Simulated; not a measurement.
The system is BiPbIO2.

```xyz
5
Lattice="-2.0367 2.0367 6.9416 2.0367 -2.0367 6.9416 2.0367 2.0367 -6.9416" Properties=species:S:1:pos:R:3 pbc="T T T"
Bi    0.0000    0.0000    4.6401
Pb    0.0000    0.0000    9.1570
I     0.0000    0.0000   13.7909
O     2.0367    0.0000    3.5601
O     0.0000    2.0367    3.5601
```

The cell comes from a database or a generator and needn't be the stable form of this composition.

| Item | Value |
| --- | --- |
| Program | unnamed code |
| Task | single point |
| Functional | PBE |
| Potentials or basis | built-in PAW |
| Cutoff | 420 eV (not typed: the program's choice for these potentials) |
| k mesh | 9 × 9 × 9 |
| Occupations | fermi-dirac, width 0.05 eV |
| Spin | no spin polarisation |

On this cell: pressure 0.1 GPa; largest force 0.142 eV/Å; band gap on the k mesh 1.76 eV, indirect (least direct gap 2.21 eV).

The same run follows on a disturbed copy (atoms moved at random, drawn with an rms of 0.05 Å):

```
Bi Pb I O
1.0
    -2.03673    2.03673    6.94164
     2.03673   -2.03673    6.94164
     2.03673    2.03673   -6.94164
Bi Pb I O
1 1 1 2
Direct
  0.34338 0.34059 0.01352
  0.66098 0.66208 0.00317
  0.99456 0.99447 0.00181
  0.25899 0.74728 0.48785
  0.74738 0.25911 0.48941
```

What does the disturbed cell give?

The energy moves by +4.9 meV/atom; pressure 0.3 GPa; largest force 0.414 eV/Å; band gap on the k mesh 1.80 eV, indirect (least direct gap 2.23 eV).

Forces in eV/Å, atoms in the order of the input:
```
Bi  -0.144 -0.172  0.063
Pb  -0.041 -0.019  0.325
I   -0.031 -0.033  0.038
O    0.329 -0.086 -0.237
O   -0.113  0.310 -0.188
```

Stress tensor (GPa, compression positive):
```
 0.32 -0.05 -0.31
-0.05  0.23 -0.39
-0.31 -0.39  0.31
```

Caveats: odd divisions of the mesh miss points on the zone boundary, where band edges often lie, so the gap on the mesh can be too wide; spin-orbit coupling is left out, which as a rule narrows the gap of such compounds by several tenths of an eV.

A k mesh can miss the band edges.

Of two timed runs behind this (PBE single point; inputs of 5 atoms), the shorter needed 8.3 s of wall time and the longer 54 s, on 2 threads of Intel Xeon Platinum 8581C (Emerald Rapids). Launch command: `dft run input.yaml --threads 2 --pin off --max-ram 5120MiB --backend cpu --events-out ev --progress --plain --runs-dir out`. The hosts were shared, and the program was a development build.
